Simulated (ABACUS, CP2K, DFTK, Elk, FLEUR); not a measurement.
## Fitting the PBEsol energy curve of Nb

Symmetry: Im-3m, No. 229, cubic system. The conventional cell has a = 3.328 Å, b = 3.328 Å, c = 3.328 Å, α = 90.00°, β = 90.00°, γ = 90.00°. Around Nb (site symmetry m-3m) lie 8 Nb at 2.88 Å.

The cell was scaled at fixed shape and fractions and run with CP2K, POTENTIAL_UZH Nb GTH-PBE-q13; TZVP-MOLOPT-PBE-GTH basis; PBEsol, k mesh 11 × 11 × 11 on the cell of 1 atom, fermi-dirac occupations of 0.05 eV, no spin polarisation, no spin-orbit coupling. The potentials were made for PBE. Energies are those that the program minimises, any entropy of the smearing included. For a metal such a mesh isn't converged to the digits shown.

```tsv
V (Å³/atom)	energy over the lowest row (meV/atom)
17.3224	5.53
17.6910	0.00
18.0595	3.05
18.4281	?
18.7967	32.16
19.1652	57.00
19.5338	87.91
```

Q: Fit the third-order Birch-Murnaghan form, give V0, B0 and B′, and predict the energy left open.

A: With y = (V0/V)^(2/3), E = E0 + (9 V0 B0/16) [(y - 1)³ B′ + (y - 1)² (6 - 4y)]. Least squares through the rows shown give V0 = 17.7392 Å³/atom, E0 = -0.08 meV, B0 = 177.6 GPa (1 eV/Å³ = 160.218 GPa) and B′ = 3.12, with a largest miss of 0.01 meV. At V = 18.4281 the form with these constants gives 13.99 meV; the run gave 13.98 meV an atom. Other set-ups at this level, from all their volumes (Å³/atom, GPa): ABACUS, PseudoDojo NC SR 0.4.1 PBEsol standard, plane waves: V0 17.608, B0 181.2; DFTK, PseudoDojo SR PBEsol 0.4.1 standard (PBEsol): V0 17.609, B0 181.2; Elk, all-electron APW+lo, large basis: V0 17.594, B0 181.4; FLEUR, all-electron, FLAPW: V0 17.592, B0 181.2. Measured volume: 17.98 Å³/atom at 291.15 K (a printed reference work), so the fit lies -1.3 % from it. The runs are for a static lattice.

Wall time of the runs, where recorded: PBEsol equation of state in CP2K, 7.3 min on one thread. They ran on various Arm Neoverse and Intel Xeon processors. The hosts were shared with other jobs.
